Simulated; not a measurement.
Input of a run:

Contents of input.yaml:

```yaml
crystal:
  lattice:
    - [1.3622969706, 0.7865225227, 4.24445499]
    - [-1.3622969706, 0.7865225227, 4.24445499]
    - [0.0, -1.5730450454, 4.24445499]
  atoms:
    - { symbol: Pt, position: [0.5, 0.5, 0.5] }
    - { symbol: Cu, position: [0.0, 0.0, 0.0] }
hamiltonian:
  xc: rpbe
  pseudopotentials: { kind: paw }
  dispersion: d3bj
kpoints:
  mp_grid: { grid: [11, 11, 11] }
scf:
  occupations: { method: fermi_dirac, width: 0.05 }
output:
  forces: true
  stress: true
  eigenvalues: true
  write_density: true
  write_potential: true
  elf: true
  volumetric_format: npy
relax:
  f_tol: 0.01
  max_steps: 40
  cell: { stress_tol: 0.05 }
```

Potentials or basis: built-in PAW.

Command:

```bash
$ dft run input.yaml --threads 2 --pin off --max-ram 5632MiB --backend cpu --events-out ev --progress --plain --runs-dir out
```

**Question.** Estimate the space group after relaxing (to 0.05 Å).

**Answer.** R-3m (No. 166).

**Question.** What does it give for the relaxed volume?

**Answer.** 11.94 Å³/atom.

**Question.** Predict the band gap on the k mesh.

**Answer.** None (metal or under the smearing width).

**Question.** What does it give for the relaxed cell?

**Answer.** a = 4.329 Å, b = 4.329 Å, c = 4.329 Å, α = 35.05°, β = 35.05°, γ = 35.05°.

Final structure:
```xyz
2
Lattice="1.3034 0.7525 4.0588 -1.3034 0.7525 4.0588 0.0000 -1.5050 4.0588" Properties=species:S:1:pos:R:3 pbc="T T T"
Pt    0.0000    0.0000    6.0882
Cu    0.0000    0.0000    0.0000
```

Caveat: pairwise dispersion overbinds metals, which lowers pressure and volume; the PAW data sets come from PBE, with cores solved anew for the run's functional, which leaves a small shift of forces and pressure. The run has no spin-orbit coupling, so splittings on Pt are missing.

Cost: the RPBE+D3(BJ) cell relaxation behind this (2 atoms in its input) needed 63 s on 2 threads of Intel Xeon at 2.5 GHz (Skylake/Cascade Lake), with a peak memory of 0.43 GiB. The host was shared, so the time is rough. The program was a development build.
